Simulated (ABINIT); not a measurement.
A run of ABINIT 10.8.3 (patched build) is set up as follows.

File run.abi:

```
ndtset 2

pp_dirpath "./"
pseudos "W.GGA_PBE-JTH.xml, P.GGA_PBE-JTH.xml"

acell 8.5710186121 8.5710186121 14.1086952465
rprim
     0.9370340205    -0.3492380914     0.0000000000
     0.9370340205     0.3492380914     0.0000000000
    -0.4904018891     0.0000000000     0.8714964069
ntypat 2
znucl 74 15
natom 6
typat 1 1 2 2 2 2
xred
     0.1582000000     0.1582000000     0.7065000000
     0.8418000000     0.8418000000     0.2935000000
     0.4012000000     0.4012000000     0.6032000000
     0.5988000000     0.5988000000     0.3968000000
     0.8620000000     0.8620000000     0.9759000000
     0.1380000000     0.1380000000     0.0241000000
chkprim 0
chksymtnons 0
tolsym 1.0e-6

ecut 20.0
pawecutdg 40.0
pawxcdev 0

ixc -116133

occopt 3
tsmear 0.05 eV

nstep 100

iomode 3
prtwf 0
prteig 0
prtebands 0
prtden1 1

kptopt1 1
ngkpt1 9 9 4
nshiftk1 1
shiftk1 0.0 0.0 0.0
nband1 29
tolvrs1 1.0e-9

iscf2 -2
getden2 1
nband2 35
nbdbuf2 4
tolwfr2 1.0e-11
kptopt2 -2
ndivsm2 5
prteig2 1
prtvol2 -3
kptbounds2
     0.5000000000     0.5000000000    -0.5000000000
     0.0000000000     0.0000000000     0.0000000000
     0.0000000000     0.0000000000     0.5000000000
```

Potentials or basis: JTH PAW PBE v2.0.

Launch:

```bash
$ mpirun --bind-to none -np 4 abinit run.abi > log 2>&1
```

Q: Predict the band gap on the k mesh.

A: None (metal or under the smearing width).

Q: Predict the largest force.

A: 0.158 eV/Å.

Q: Estimate the pressure.

A: -2.1 GPa.

Forces in eV/Å, atoms in the order of the input:
```
W    0.008  0.000 -0.066
W   -0.008  0.000  0.066
P   -0.070  0.000 -0.142
P    0.070  0.000  0.142
P   -0.070  0.000 -0.044
P    0.070  0.000  0.044
```

Caveat: the PAW data sets were made with another functional, which shifts forces and pressure a little; spin-orbit coupling is left out, which moves the levels of the heavy elements.

The PBEsol band structure behind this (6 atoms in its input) needed 1.9 min (wall time) on 4 MPI ranks of Arm Neoverse V2. The host was shared with other jobs, which can slow a run.
